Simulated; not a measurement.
**Is this LaTiO3 structure stable?**

It was relaxed at this level from a cell as deposited in COD.

Computed with an electronic-structure code, DFT PBE, scalar-relativistic, plane waves, PAW. The final run on the 5-atom cell used 420 eV, a Γ-centred 10×10×10 mesh, 0.10 eV smearing and collinear spin.

```xyz
5
Lattice="3.9542 0.0000 0.0000 0.0000 3.9542 0.0000 0.0000 0.0000 3.9542" Properties=species:S:1:pos:R:3 pbc="T T T"
La    0.0000    0.0000    0.0000
Ti    1.9771    1.9771    1.9771
O     1.9771    1.9771    0.0000
O     0.0000    1.9771    1.9771
O     1.9771    0.0000    1.9771
```

Energies over the elements count from the elements' standard structures at the same level (O₂ as a molecule), with no fitted energy shifts.

Task: These tests were run: energy against the elements; random kick, then relaxation without symmetry; phonons on a 2×2×2 q mesh; elastic tensor. What do they show?

Result:

```tsv
test	result
energy against the elements	−3.17 eV/atom
random kick, then relaxation without symmetry	returns
phonons on a 2×2×2 q mesh	imaginary modes down to 157i cm⁻¹
elastic tensor	least eigenvalue 51 GPa
```

It fails one test: phonons on a 2×2×2 q mesh. So it isn't even a local minimum.

No Hubbard U is applied to the open shell of Ti. The kick test ran on a coarse mesh. The run for the phonons used a 10×10×10 k mesh and Fermi–Dirac smearing of 0.15 eV. The run for the elastic tensor used a 10×10×10 k mesh and Fermi–Dirac smearing of 0.15 eV.

Wall-clock times, where recorded: PBE single point (5 atoms), 2 s; PBE cell relaxation (2 runs, 5 atoms), 4.4 to 25 s each; PBE elastic-constant run (5 atoms), 37 s; PBE phonon run, 7.1 min. They ran on one thread of AMD EPYC 9R45 (Zen 5). Launch command: `dft run input.yaml --threads 1 --pin off --max-ram 2560MiB --backend cpu --events-out ev --progress --plain --runs-dir out`. This isn't a like-for-like benchmark. The hosts were shared, and the program was a development build.
